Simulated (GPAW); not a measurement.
Here is a GPAW 26.7.0 calculation.

The input run.py:

```python
from ase import Atoms
from ase.filters import FrechetCellFilter
from ase.io import write
from ase.optimize import BFGS
from ase.units import GPa
from gpaw import GPAW, PW, setup_paths

setup_paths.insert(0, '.')

atoms = Atoms(['W', 'Ta'],
              cell=[[1.61412879, -2.3070255, 0.0],
                    [1.61412879, 2.3070255, 0.0],
                    [0.0, 0.0, 4.52139841]],
              scaled_positions=[[0.5, 0.5, 0.5],
                                [0.0, 0.0, 0.0]],
              pbc=True)

calc = GPAW(mode=PW(600),
            xc='PBEsol',
            kpts={'size': (7, 7, 5), 'gamma': True},
            occupations={'name': 'fermi-dirac', 'width': 0.05},
            nbands=26,
            convergence={'density': 1e-05, 'forces': 0.0001},
            maxiter=150,
            txt='gpaw.txt')
atoms.calc = calc
opt = BFGS(FrechetCellFilter(atoms, scalar_pressure=20 * GPa), trajectory='relax.traj', logfile='-')
done = opt.run(fmax=0.02, steps=60)
calc.write('gs.gpw')
write('result.traj', atoms)
print('Converged:', done)
print('Cell:', atoms.cell.cellpar().round(4))
print('Volume:', round(atoms.get_volume(), 4))
print(atoms.get_scaled_positions().round(5))
```

Potentials or basis: PAW data sets generated in the run's folder for this functional, pw.

The run is started by

```bash
$ gpaw-setup -f PBEsol Ta W
$ OMP_NUM_THREADS=1 python run.py
```

Problem. What does it give for the space group after relaxing (to 0.05 Å)?

Solution. Cmmm (No. 65).

Problem. Predict the band gap on the k mesh.

Solution. None (metal or under the smearing width).

Problem. What does it give for the relaxed cell?

Solution. a = 2.719 Å, b = 2.719 Å, c = 4.442 Å, α = 90.00°, β = 90.00°, γ = 109.73°.

Step by step:
| step | energy change (eV) | largest force (eV/Å) | pressure (GPa) | volume (Å³) |
| --- | --- | --- | --- | --- |
| 1 | 0.0000 | 0.0000 | -4.72 | 33.67 |
| 2 | 0.0301 | 0.0000 | 10.59 | 31.85 |
| 3 | 0.1250 | 0.0000 | 20.71 | 30.86 |
| 4 | 0.1177 | 0.0000 | 20.09 | 30.92 |
| 5 | 0.1093 | 0.0000 | 19.40 | 30.97 |
| 6 | 0.1111 | 0.0000 | 19.57 | 30.95 |
| 7 | 0.1148 | 0.0000 | 19.90 | 30.92 |

Caveat: the real-space grid changes only in steps as the cell moves. Spin-orbit coupling is left out, which matters for the levels of Ta, W.

Cost: the PBEsol cell relaxation behind this (2 atoms in its input) took 1.9 min on one thread of Arm Neoverse V2. The host was shared with other jobs.
